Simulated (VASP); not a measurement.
# CuO (Cccm) in VASP: settings compared

The runs below take CuO through single point, equation of state, with PBE, PBEsol.

All numbers are computed with VASP 6.6.1; they aren't measurements. Logs are shortened: lines on timing, memory, paths and dates and some standing lists are left out, and cuts for length are marked.

**1. The crystal as given**

It takes space group Cccm (No. 66, orthorhombic). The conventional cell has a = 3.982 Å, b = 4.307 Å, c = 5.156 Å, α = 90.00°, β = 90.00°, γ = 90.00°. Cu (site symmetry 2/m) has 4 O at 1.95 Å as nearest neighbours. O (site symmetry 222) has 4 Cu at 1.95 Å as nearest neighbours.

Measurements of this composition are mostly on another form, of space group No. 15.

**2. Single point, PBE**

Input file INCAR:

```
SYSTEM = CuO
  PREC = Accurate
  ENCUT = 520
  EDIFF = 1E-7
  ISMEAR = -1
  SIGMA = 0.05
  LREAL = .False.
  LASPH = .True.
  NELM = 80
  ALGO = Normal
  ISIF = 2
  LWAVE = .False.
  LCHARG = .True.
  GGA = PE
  LELF = .True.
  LVHAR = .True.
  NBANDS = 25
```

Input file KPOINTS:

```
regular mesh
0
Gamma
  9 9 5
  0 0 0
```

Input file POSCAR:

```
CuO
1.0
    1.9909680000     -2.1535500000      0.0000000000
    1.9909680000      2.1535500000      0.0000000000
    0.0000000000      0.0000000000      5.1559280000
Cu O
2 2
Direct
    0.5000000000      0.0000000000      0.0000000000
    0.0000000000      0.5000000000      0.5000000000
    0.5000000000      0.5000000000      0.2500000000
    0.5000000000      0.5000000000      0.7500000000
```

Potentials or basis: VASP PAW PBE potentials, release 64 (Cu, O).

Run with:

```sh
> cat potpaw_PBE.64/Cu/POTCAR potpaw_PBE.64/O/POTCAR > POTCAR
> mpirun -np 1 vasp_std > vasp.out
```

OUTCAR:

```text
SYSTEM = CuO
   PREC = Accurate
   ENCUT = 520
   EDIFF = 1E-7
   ISMEAR = -1
   LREAL = .False.
   LASPH = .True.
   NELM = 80
   ISIF = 2
   GGA = PE

 ion  position               nearest neighbor table
   1  0.500  0.000  0.000-   3 1.95   4 1.95   3 1.95   4 1.95
   2  0.000  0.500  0.500-   3 1.95   4 1.95   3 1.95   4 1.95
   3  0.500  0.500  0.250-   1 1.95   2 1.95   1 1.95   2 1.95
   4  0.500  0.500  0.750-   1 1.95   2 1.95   1 1.95   2 1.95

  LATTYP: Found a base centered orthorhombic cell.
 ALAT       =     3.9819360000
 B/A-ratio  =     1.0816597755
 C/A-ratio  =     1.2948294498

  Lattice vectors:

 A1 = (   1.9909680000,  -2.1535500000,   0.0000000000)
 A2 = (   1.9909680000,   2.1535500000,   0.0000000000)
 A3 = (   0.0000000000,   0.0000000000,   5.1559280000)

Analysis of symmetry for initial positions (statically):
=====================================================================
 Subroutine PRICEL returns:
 Original cell was already a primitive cell.

 Routine SETGRP: Setting up the symmetry group for a
 base centered orthorhombic supercell.

 Subroutine GETGRP returns: Found  8 space group operations
 (whereof  4 operations were pure point group operations)
 out of a pool of  8 trial point group operations.

The static configuration has the point symmetry C_2h.
 The point group associated with its full space group is D_2h.

Analysis of symmetry for dynamics (positions and initial velocities):
=====================================================================
 Subroutine PRICEL returns:
 Original cell was already a primitive cell.

 Routine SETGRP: Setting up the symmetry group for a
 base centered orthorhombic supercell.

 Subroutine GETGRP returns: Found  8 space group operations
 (whereof  4 operations were pure point group operations)
 out of a pool of  8 trial point group operations.

The dynamic configuration has the point symmetry C_2h.
 The point group associated with its full space group is D_2h.

 Subroutine INISYM returns: Found  8 space group operations
 (whereof  4 operations are pure point group operations),
 and found     1 'primitive' translations

----------------------------------------------------------------------------------------

                                     Primitive cell

  volume of cell :      44.2136

  direct lattice vectors                    reciprocal lattice vectors
     1.990968000 -2.153550000  0.000000000     0.251134122 -0.232174781  0.000000000
     1.990968000  2.153550000  0.000000000     0.251134122  0.232174781  0.000000000
     0.000000000  0.000000000  5.155928000     0.000000000  0.000000000  0.193951506

  length of vectors
     2.932870809  2.932870809  5.155928000     0.342013854  0.342013854  0.193951506

  position of ions in fractional coordinates (direct lattice)
     0.500000000  0.000000000  0.000000000
     0.000000000  0.500000000  0.500000000
     0.500000000  0.500000000  0.250000000
     0.500000000  0.500000000  0.750000000

  ion indices of the primitive-cell ions
   primitive index   ion index
                 1           1
                 2           2
                 3           3
                 4           4

----------------------------------------------------------------------------------------

 KPOINTS: regular mesh

Automatic generation of k-mesh.
 Grid dimensions read from file:
 generate k-points for:    9    9    5

 Generating k-lattice:

  Cartesian coordinates                     Fractional coordinates (reciprocal lattice)
     0.027903791 -0.025797198  0.000000000     0.111111111  0.000000000  0.000000000
     0.027903791  0.025797198  0.000000000     0.000000000  0.111111111  0.000000000
     0.000000000  0.000000000  0.038790301     0.000000000  0.000000000  0.200000000

  Length of vectors
     0.038001539  0.038001539  0.038790301

  Shift w.r.t. Gamma in fractional coordinates (k-lattice)
     0.000000000  0.000000000  0.000000000

 Subroutine IBZKPT returns following result:
 ===========================================

 Found     75 irreducible k-points:

 Following reciprocal coordinates:
            Coordinates               Weight
  0.000000  0.000000  0.000000      1.000000
  0.111111  0.000000  0.000000      4.000000
  0.222222  0.000000  0.000000      4.000000
  0.333333  0.000000  0.000000      4.000000
  0.444444  0.000000  0.000000      4.000000
  0.111111  0.111111  0.000000      2.000000
[... 16 lines left out ...]
 -0.333333  0.333333  0.000000      2.000000
  0.444444  0.444444  0.000000      2.000000
 [... further k-points ...]
   k-points           NKPTS =     75   k-points in BZ     NKDIM =     75   number of bands    NBANDS=     25
   number of dos      NEDOS =    301   number of ions     NIONS =      4
   total plane-waves  NPLWV =  23040
   dimension x,y,z NGX =    24 NGY =   24 NGZ =   40
   dimension x,y,z NGXF=    48 NGYF=   48 NGZF=   80
   ions per type =               2   2
   NGX,Y,Z   is equivalent  to a cutoff of  13.60, 13.60, 12.90 a.u.
   NGXF,Y,Z  is equivalent  to a cutoff of  27.21, 27.21, 25.79 a.u.
 SYSTEM =  CuO
   PREC   = accura    normal or accurate (medium, high low for compatibility)
   ISTART =      0    job   : 0-new  1-cont  2-samecut
   ICHARG =      2    charge: 1-file 2-atom 10-const
   ISPIN  =      1    spin polarized calculation?
   LNONCOLLINEAR =      F non collinear calculations
   LSORBIT =      F    spin-orbit coupling
   LASPH  =      T    aspherical Exc in radial PAW
   ENCUT  =  520.0 eV  38.22 Ry    6.18 a.u.   5.45  5.45  9.59*2*pi/ulx,y,z
   NELM   =     80;   NELMIN=  2; NELMDL= -5     # of ELM steps
   EDIFF  = 0.1E-06   stopping-criterion for ELM
   LREAL  =      F    real-space projection
   EDIFFG = 0.1E-05   stopping-criterion for IOM
   NSW    =      0    number of steps for IOM
   IBRION =     -1    ionic relax: 0-MD 1-quasi-New 2-CG
   NFREE  =      0    steps in history (QN), initial steepest desc. (CG)
   ISIF   =      2    stress and relaxation
   ISYM   =      2    0-nonsym 1-usesym 2-fastsym
   POTIM  = 0.5000    time-step for ionic-motion
   TEBEG  =    0.0;   TEEND  =   0.0 temperature during run
   PSTRESS=    0.0 pullay stress
   NELECT =      34.0000    total number of electrons
   NUPDOWN=      -1.0000    fix difference up-down
   EMIN   =  10.00;   EMAX   =-10.00  energy-range for DOS
   EFERMI =   0.00;   METHOD = LEGACY
   ISMEAR =    -1;   SIGMA  =   0.05  broadening in eV -4-tet -1-fermi 0-gaus
   EFERMI_NEDOS =   21; number of points for ismear=-14 and -15
   IALGO  =     38    algorithm
   IMIX   =      4    mixing-type and parameters
     AMIX     =   0.40;   BMIX     =  1.00
     AMIX_MAG =   1.60;   BMIX_MAG =  1.00
  volume/ion in A,a.u.               =      11.05        74.59
  Fermi-wavevector in a.u.,A,eV,Ry     =   1.499854  2.834314 30.607167  2.249563
  Thomas-Fermi vector in A             =   2.611430
   LORBIT       =      0    0 simple, 1 ext, 2 COOP (PROOUT), +10 PAW based schemes
   GGA     = PE    functional components
   LHFCALC =     F    Hartree Fock is set to
   AEXX    =    0.0000 exact exchange contribution
   IVDW    =     0    specifies the selected vdW correction
   LEPSILON=     F    determine dielectric tensor
   LRPA    =     F    only Hartree local field effects (RPA)
 non-spin polarized calculation
  energy-cutoff  :      520.00
  volume of cell :       44.21
 maximum number of plane-waves:      1209
 NGX is ok and might be reduce to    24
   NGX = 11   NGY = 11   NGZ = 19

 number of electron      33.9999999 magnetization

 Free energy of the ion-electron system (eV)
  ---------------------------------------------------
  ext. energy  EPLUGINS =         0.00000000
  ---------------------------------------------------
  free energy    TOTEN  =       -19.72722877 eV

  energy without entropy =      -19.70775788  energy(sigma->0) =      -19.71749333

 E-fermi :   4.8864     XC(G=0): -11.3345

 val. band max:        4.8855499392   @ k =   0.2222   0.1111   0.0000
 cond. band min:       4.9215146009   @ k =   0.4444   0.0000   0.2000
 fundamental gap:      0.0359646616
 Fermi energy:         4.8863551755

 k-point     1 :       0.0000    0.0000    0.0000
  band No.  band energies     occupation
      1     -14.8775      2.00000
      2     -13.5787      2.00000
      3      -3.1802      2.00000
      4      -0.5692      2.00000
      5      -0.4094      2.00000
      6       1.1978      2.00000
[... 17 lines left out ...]
     24      19.5237      0.00000
     25      19.7885      0.00000

 k-point     2 :       0.1111    0.0000    0.0000
  band No.  band energies     occupation
      1     -14.8130      2.00000
      2     -13.5590      2.00000
      3      -3.0670      2.00000
      4      -0.5938      2.00000
      5      -0.4154      2.00000
      6       0.5456      2.00000
[... 17 lines left out ...]
     24      19.6950      0.00000
     25      19.8320      0.00000

 k-point     3 :       0.2222    0.0000    0.0000
  band No.  band energies     occupation
      1     -14.6438      2.00000
      2     -13.5080      2.00000
      3      -2.7658      2.00000
      4      -0.6775      2.00000
      5      -0.5482      2.00000
      6      -0.3634      2.00000
[... 17 lines left out ...]
     24      19.6433      0.00000
     25      20.0108      0.00000

 k-point     4 :       0.3333    0.0000    0.0000
  band No.  band energies     occupation
      1     -14.4399      2.00000
      2     -13.4491      2.00000
      3      -2.3945      2.00000
      4      -1.5145      2.00000
      5      -0.7144      2.00000
      6      -0.2769      2.00000
[... 17 lines left out ...]
     24      18.7613      0.00000
     25      19.7954      0.00000
[... 477 lines left out ...]
 k-point    22 :      -0.4444    0.3333    0.0000
  band No.  band energies     occupation
      1     -13.9180      2.00000
      2     -13.3218      2.00000
      3      -1.7648      2.00000
      4      -1.2600      2.00000
      5      -1.0886      2.00000
      6      -0.4203      2.00000
[... 17 lines left out ...]
     24      16.7936      0.00000
     25      17.8025      0.00000

 k-point    23 :      -0.3333    0.3333    0.0000
  band No.  band energies     occupation
      1     -14.0513      2.00000
      2     -13.3546      2.00000
      3      -1.5680      2.00000
      4      -1.3782      2.00000
      5      -1.0033      2.00000
      6      -0.4756      2.00000
[... 17 lines left out ...]
     24      17.2038      0.00000
     25      18.1986      0.00000

 k-point    24 :       0.4444    0.4444    0.0000
  band No.  band energies     occupation
      1     -13.7893      2.00000
      2     -13.2922      2.00000
      3      -1.8014      2.00000
      4      -1.4959      2.00000
      5      -0.9045      2.00000
      6      -0.3672      2.00000
[... 17 lines left out ...]
     24      16.3959      0.00000
     25      16.6974      0.00000

 [... further k-points ...]
[... 5 lines left out ...]
  --------------------------------------------------------------------------------------
  -------------------------------------------------------------------------------------
  Total        0.7089025      0.4476002      0.5813831      0.0000000      0.0000000      0.0000000
  in kB       25.6886322     16.2197718     21.0676909      0.0000000      0.0000000      0.0000000
  external PRESSURE =      20.9920316 kB  Pullay stress =       0.0000000 kB

 VOLUME and BASIS-vectors are now :
 -----------------------------------------------------------------------------
  energy-cutoff  :      520.00
  volume of cell :       44.21
      direct lattice vectors                 reciprocal lattice vectors
     1.990968000 -2.153550000  0.000000000     0.251134122 -0.232174781  0.000000000
     1.990968000  2.153550000  0.000000000     0.251134122  0.232174781  0.000000000
     0.000000000  0.000000000  5.155928000     0.000000000  0.000000000  0.193951506

 POSITION                                       TOTAL-FORCE (eV/Angst)
 -----------------------------------------------------------------------------------
      0.99548     -1.07678      0.00000         0.000000     -0.000000      0.000000
      0.99548      1.07678      2.57796        -0.000000     -0.000000      0.000000
      1.99097      0.00000      1.28898        -0.000000      0.000000      0.000000
      1.99097      0.00000      3.86695        -0.000000      0.000000     -0.000000
 -----------------------------------------------------------------------------------
    total drift:                                0.000000     -0.000000     -0.000000

  FREE ENERGIE OF THE ION-ELECTRON SYSTEM (eV)
  ---------------------------------------------------
  free  energy   TOTEN  =       -19.7272287739 eV

  energy  without entropy=      -19.7077578773  energy(sigma->0) =      -19.71749333
```

Wall time 36 s (1 thread of Intel Xeon 6975P-C (Granite Rapids), shared host); peak memory 0.2 GiB.

What came out:

```yaml
Free_energy: -19.7272 eV
Pressure: 2.1 GPa
Band_gap_on_the_k_mesh: none (metal or under the smearing width)
```

Stress tensor (GPa, compression positive):
```
2.57 0.00 0.00
0.00 1.62 0.00
0.00 0.00 2.11
```

Levels at points of the mesh, in eV from the Fermi level:
| k point | band 14 | band 15 | band 16 | band 17 | band 18 | band 19 | band 20 | band 21 |
| --- | --- | --- | --- | --- | --- | --- | --- | --- |
| (0.00, 0.00, 0.00) | -2.35 | -2.29 | -1.89 | 0.60 | 0.78 | 1.45 | 6.16 | 7.33 |

Caveat: the run has no spin polarisation; semilocal functionals often make such compounds metallic where correlation or magnetic order opens a gap, which also shifts bond lengths.

**3. Single point, PBE (atoms moved at random, drawn with an rms of 0.05 Å)**

Input file INCAR:

```
SYSTEM = CuO
PREC = Accurate
ENCUT = 520
EDIFF = 1E-7
ISMEAR = -1
SIGMA = 0.05
LREAL = .FALSE.
LASPH = .TRUE.
NELM = 100
ALGO = Normal
ISIF = 2
LWAVE = .FALSE.
LCHARG = .FALSE.
GGA = PE
NBANDS = 25
```

Input file KPOINTS:

```
regular mesh
0
G
  9 9 5
  0 0 0
```

Input file POSCAR:

```
CuO
1.0
    1.9909680000     -2.1535500000      0.0000000000
    1.9909680000      2.1535500000      0.0000000000
    0.0000000000      0.0000000000      5.1559280000
Cu O
2 2
Direct
    0.5013910000     -0.0079200000     -0.0030990000
   -0.0018270000      0.4886990000      0.4935820000
    0.4942690000      0.5071840000      0.2521270000
    0.5085040000      0.5004420000      0.7413450000
```

Potentials or basis: VASP PAW PBE potentials, release 64 (Cu, O).

Run with:

```sh
> cat potpaw_PBE.64/Cu/POTCAR potpaw_PBE.64/O/POTCAR > POTCAR
> mpirun -np 1 vasp_std > vasp.out
```

OUTCAR:

```text
SYSTEM = CuO
   PREC = Accurate
   ENCUT = 520
   EDIFF = 1E-7
   ISMEAR = -1
   LREAL = .FALSE.
   LASPH = .TRUE.
   NELM = 100
   ISIF = 2
   GGA = PE

 ion  position               nearest neighbor table
   1  0.501  0.992  0.997-   3 1.94   4 1.95   4 1.99   3 2.00
   2  0.998  0.489  0.494-   3 1.91   4 1.92   3 1.94   4 1.97
   3  0.494  0.507  0.252-   2 1.91   2 1.94   1 1.94   1 2.00
   4  0.509  0.500  0.741-   2 1.92   1 1.95   2 1.97   1 1.99

  LATTYP: Found a base centered orthorhombic cell.
 ALAT       =     3.9819360000
 B/A-ratio  =     1.0816597755
[... 865 lines left out ...]

 [... further k-points ...]
[... 5 lines left out ...]
  --------------------------------------------------------------------------------------
  -------------------------------------------------------------------------------------
  Total        0.7490544      0.5043050      0.7046685     -0.2755707      0.1158391     -0.2771182
  in kB       27.1436261     18.2745960     25.5352070     -9.9859069      4.1976836    -10.0419846
  external PRESSURE =      23.6511430 kB  Pullay stress =       0.0000000 kB

 VOLUME and BASIS-vectors are now :
 -----------------------------------------------------------------------------
  energy-cutoff  :      520.00
  volume of cell :       44.21
      direct lattice vectors                 reciprocal lattice vectors
     1.990968000 -2.153550000  0.000000000     0.251134122 -0.232174781  0.000000000
     1.990968000  2.153550000  0.000000000     0.251134122  0.232174781  0.000000000
     0.000000000  0.000000000  5.155928000     0.000000000  0.000000000  0.193951506

 POSITION                                       TOTAL-FORCE (eV/Angst)
 -----------------------------------------------------------------------------------
      2.97345      1.05672      5.13995         0.296971      0.320525     -0.094350
      2.96031     -1.09718      2.54487         0.192310      0.068526      0.264856
      1.99386      0.02781      1.29995        -0.183903     -0.319288     -0.536997
      2.00878     -0.01736      3.82232        -0.305378     -0.069763      0.366491
 -----------------------------------------------------------------------------------
    total drift:                                0.000031      0.000458     -0.000788

  FREE ENERGIE OF THE ION-ELECTRON SYSTEM (eV)
  ---------------------------------------------------
  free  energy   TOTEN  =       -19.6969026898 eV

  energy  without entropy=      -19.6769303909  energy(sigma->0) =      -19.68691654
```

OSZICAR:

```text
N       E                     dE             d eps       ncg     rms          rms(c)
DAV:   1     0.302906137364E+03    0.30291E+03   -0.16304E+04 10598   0.210E+03
DAV:   2     0.131830440760E+02   -0.28972E+03   -0.26655E+03 10395   0.394E+02
DAV:   3    -0.247157926864E+02   -0.37899E+02   -0.35929E+02 12983   0.159E+02
DAV:   4    -0.260173514488E+02   -0.13016E+01   -0.12954E+01 12320   0.311E+01
DAV:   5    -0.260458843793E+02   -0.28533E-01   -0.28517E-01 13285   0.409E+00    0.180E+01
DAV:   6    -0.237425988675E+02    0.23033E+01   -0.46929E+01 14390   0.164E+02    0.140E+01
DAV:   7    -0.196186543387E+02    0.41239E+01   -0.11081E+01 12805   0.126E+02    0.266E+00
DAV:   8    -0.197497980632E+02   -0.13114E+00   -0.18691E+00 15317   0.160E+01    0.220E+00
DAV:   9    -0.197381115858E+02    0.11686E-01   -0.40094E-01 14860   0.186E+01    0.217E+00
DAV:  10    -0.197023896140E+02    0.35722E-01   -0.11616E-01 16663   0.948E+00    0.544E-01
DAV:  11    -0.196973204214E+02    0.50692E-02   -0.11934E-02 16908   0.318E+00    0.283E-01
DAV:  12    -0.196969700807E+02    0.35034E-03   -0.24981E-03 15533   0.692E-01    0.195E-01
DAV:  13    -0.196968620214E+02    0.10806E-03   -0.13093E-03 15950   0.740E-01    0.401E-02
DAV:  14    -0.196969066121E+02   -0.44591E-04   -0.12959E-04 15489   0.140E-01    0.280E-02
DAV:  15    -0.196969012351E+02    0.53769E-05   -0.29361E-05 15753   0.613E-02    0.781E-03
DAV:  16    -0.196969028023E+02   -0.15672E-05   -0.63998E-06 15806   0.368E-02    0.444E-03
DAV:  17    -0.196969026551E+02    0.14726E-06   -0.55286E-07 10238   0.227E-02    0.137E-03
DAV:  18    -0.196969026898E+02   -0.34740E-07   -0.30898E-07  9402   0.587E-03
   1 F= -.19696903E+02 E0= -.19686917E+02  d E =-.199723E-01
```

It took 1.7 min on 1 thread of Intel Xeon 6975P-C (Granite Rapids), shared host; peak memory 0.3 GiB.

What came out:

| Item | Value |
| --- | --- |
| Free energy | -19.6969 eV |
| Pressure | 2.4 GPa |
| Largest force | 0.651 eV/Å |
| Band gap on the k mesh | none (metal or under the smearing width) |

Forces in eV/Å, atoms in the order of the input:
```
Cu   0.297  0.321 -0.094
Cu   0.192  0.069  0.265
O   -0.184 -0.319 -0.537
O   -0.305 -0.070  0.366
```

Caveat: the run has no spin polarisation; semilocal functionals often make such compounds metallic where correlation or magnetic order opens a gap, which also shifts bond lengths.

(Part 1 of 3 ends here.)
